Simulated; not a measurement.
Runs of the program on LaAg. It takes space group Pm-3m (No. 221, cubic). The conventional cell has a = 3.760 Å, b = 3.760 Å, c = 3.760 Å, α = 90.00°, β = 90.00°, γ = 90.00°. La (site symmetry m-3m) has 8 Ag at 3.26 Å as nearest neighbours. Ag (site symmetry m-3m) has 8 La at 3.26 Å as nearest neighbours.

```tsv
level	gap on the mesh (eV)	pressure (GPa)	relaxed volume (Å³/atom)
PBEsol+D3(BJ)-ATM	none	0.0	25.16
PBEsol+D3(BJ)	none	0.0	24.94
PBEsol+D4	none	0.0	25.78
PBEsol	none	0.0	(a)
```

Alike in all rows: task relaxation of cell and atoms; potentials or basis built-in PAW; no spin polarisation; cell relaxed; k mesh 7 × 7 × 7; cutoff (eV) 420; smearing fermi-dirac 0.05 eV.

Task: Estimate the missing entries.

Result: (a) 26.40.

Caveats: the plane-wave basis is chosen anew once the cell has moved, so the energies of steps on either side of that aren't comparable; the PAW data sets come from PBE, with cores solved anew for the run's functional, which leaves a small shift of forces and pressure; pairwise dispersion overbinds metals, which lowers pressure and volume (some runs).

A k mesh can miss the band edges, and the runs leave out spin-orbit coupling on Ag, La.

A gap of «none» marks a metal or a gap under the smearing width.

Timing: 4 timed runs behind this (inputs of 2 atoms) took 2 to 2.5 s of wall time each, on 2 threads of Intel Xeon 6975P-C (Granite Rapids). Among them: PBEsol cell relaxation, 2 s; PBEsol+D4 cell relaxation, 2.1 s; PBEsol+D3(BJ) cell relaxation, 2.4 s. This isn't a like-for-like benchmark. The hosts were shared with other jobs. The program was a development build.
